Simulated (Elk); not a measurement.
## Mn L2,3-edge absorption of Mn

```
Mn
1.0
    -1.54050    1.54050    1.54050
     1.54050   -1.54050    1.54050
     1.54050    1.54050   -1.54050
Mn
1
Cartesian
  0.0000 0.0000 0.0000
```

The geometry is COD entry 9008591, unchecked; take it as a test cell. It was measured hot, at 1413 K.

Runs of this kind can end on a higher state of the open shell or of the magnetic order, so this needn't be the ground state of the method.

All numbers below come from DFT, PBE, all-electron APW+lo, Dirac cores, scalar-relativistic bands with second-variational spin-orbit coupling (Elk 11.2.3 with local patches).

Settings: a Γ-centred 15×15×15 k mesh, Fermi–Dirac smearing of 0.272 eV, R·Kmax = 8 on the mean sphere radius, lmax = 10, spin-polarised from start moments Mn up, magnetisation along z, ending with a spin moment of 1.94 μB in the cell; no run of a second program bears this one out, and levels, gaps and moments can depend on Elk's basis and start; second-variational spin–orbit splittings of p shells run somewhat low.

The Mn 2p shell is put among the bands by a local orbital, and Im ε is summed over dipole transitions between independent particles: no core hole and no many-body shifts, Lorentzian width 0.27 eV, then smoothed by a Gaussian of σ = 0.45 eV. The mean is that of the xx, yy and zz components. Energies count from the threshold (the core level to the lowest empty state), 619 eV on the Kohn–Sham scale; measured edges lie higher. Transitions from the deeper spin–orbit partner start 10.6 eV higher, and overlap the range shown. Heights depend on the basis, and the smearing of the occupations adds weight just under the threshold. Peak positions grow less certain, by 1 to 2 eV, past some 12 eV over an onset, and fine ripples come from the finite k mesh.

(1) Where do the distinct peaks (prominence of 5 units or more within the range shown) of the orientation-averaged spectrum lie (height, with the largest as 100)?

(2) Tabulate the spectrum, scaled to 100 at the maximum of the mean.

Answers

(1) 1.8 eV (100), 12.3 eV (51).

(2) 
| E − threshold (eV) | mean |
| --- | --- |
| -1.5 | 6 |
| -0.8 | 14 |
| -0.2 | 33 |
| 0.4 | 57 |
| 1.1 | 78 |
| 1.7 | 98 |
| 2.3 | 90 |
| 2.9 | 53 |
| 3.6 | 29 |
| 4.2 | 19 |
| 4.8 | 14 |
| 5.4 | 11 |
| 6.1 | 9 |
| 6.7 | 10 |
| 7.3 | 14 |
| 8.0 | 16 |
| 8.6 | 16 |
| 9.2 | 17 |
| 9.8 | 23 |
| 10.5 | 33 |
| 11.1 | 38 |
| 11.7 | 44 |
| 12.3 | 51 |
| 13.0 | 43 |
| 13.6 | 27 |
| 14.2 | 19 |
| 14.9 | 17 |
| 15.5 | 16 |
| 16.1 | 15 |
| 16.7 | 14 |
| 17.4 | 14 |
| 18.0 | 14 |

Cost: the Elk run behind this took 18 min of wall time on one thread (processor not recorded).
